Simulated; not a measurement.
Crystal: YbB6.

```
Yb B
1.0
     4.14440    0.00000    0.00000
     0.00000    4.14440    0.00000
     0.00000    0.00000    4.14440
Yb B
1 6
Cartesian
  0.0000 0.0000 0.0000
  2.0722 2.0722 3.2865
  2.0722 2.0722 0.8579
  2.0722 3.2865 2.0722
  3.2865 2.0722 2.0722
  2.0722 0.8579 2.0722
  0.8579 2.0722 2.0722
```

Base run:

```yaml
Program: an electronic-structure code
Functional: PBEsol
Potentials_or_basis: built-in PAW
Cutoff: "420 eV (not typed: the program's choice for these potentials)"
k_mesh: 7 × 7 × 7
Occupations: fermi-dirac, width 0.05 eV
Spin: collinear spin, ferromagnetic start
Starting_moments: "[1.0, 0.0, 0.0, 0.0, 0.0, 0.0, 0.0] μB"
```

Its results: band gap on the k mesh none (metal or under the smearing width); pressure -2.9 GPa; net moment 0.00 μB per cell; largest force 1.617 eV/Å.

Task: The run is repeated on the same cell with these changes: functional from PBEsol to r2SCAN; cutoff from 420 eV (not typed: the program's choice for these potentials) to 500 eV (not typed: the program's choice for these potentials). What comes out?

Result: Band gap on the k mesh none (metal or under the smearing width); pressure -1.5 GPa; net moment 0.00 μB per cell; largest force 1.573 eV/Å.

Caveats: spin-orbit coupling is left out, which moves the levels of the heavy elements; without U or exact exchange the f levels are misplaced, which can shift volumes; the PAW data sets come from PBE, with cores solved anew for the run's functional, which leaves a small shift of forces and pressure; forces of over 1 eV/Å show positions far from the minimum, so gaps and moduli don't describe the material at rest; the starting moments weren't kept; the magnetic or orbital state may not be the lowest (some runs).

Wall-clock times with 7 atoms in the input: PBEsol band structure, 6.7 s; r2SCAN band structure, 12 s. They ran on 4 threads of Arm Neoverse V2. Launch command: `dft run input.yaml --threads 4 --pin off --max-ram 11264MiB --backend cpu --events-out ev --progress --plain --runs-dir out`. Each time covers all that its run computed. The hosts were shared, so the times are rough. The program was a development build.
